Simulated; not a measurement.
**Pressure against volume: Ag**

```
Ag
1.0
     0.00000    2.05218    2.05218
     2.05218    0.00000    2.05218
     2.05218    2.05218    0.00000
Ag
1
Direct
  0.00000 0.00000 0.00000
```

The cell is the one relaxed in the Materials Project (mp-124), not relaxed further here; entries there can be hypothetical.

Methods: DFT, r2SCAN, all-electron LAPW, scalar-relativistic; DFT, r2SCAN, PAW with the program's default frozen-core files, scalar-relativistic.

For LAPW: a Γ-centred 14×14×14 k mesh, Fermi–Dirac smearing of 0.05 eV, basis error target 0.5 meV/atom, no spin polarisation. PAW takes a cutoff of 500 eV at this cell (files made with PBE, cores remade for this functional). The runs share mesh, smearing and spin set-up. Plane-wave (PAW) pressures include the program's estimate of the Pulay term.

The cell above is scaled evenly, with fractional coordinates and shape held.

```tsv
V/V(cell)	V (Å³/atom)	P, LAPW (GPa)	P, PAW (GPa)
0.9600	16.594	4.74	4.70
0.9800	16.940	2.24	2.20
1.0000	17.285	0.06	0.02
1.0200	17.631	-1.86	-1.89
1.0400	17.977	-3.54	-3.57
```

(1) What do Birch–Murnaghan fits to the pressures give?

## Answers

(1) LAPW: V0 = 17.29 Å³/atom, B0 = 102 GPa, B0′ = 5.6; PAW: V0 = 17.29 Å³/atom, B0 = 102 GPa, B0′ = 5.6.

Timing: 10 timed runs behind this took 2.3 to 6.6 s of wall time each (median 4.7 s), on one thread (processor not recorded). Launch command: `dft run input.yaml --threads 1 --pin off --max-ram 2048MiB --backend cpu --events-out ev --progress --plain --runs-dir out`. The program was a development build.
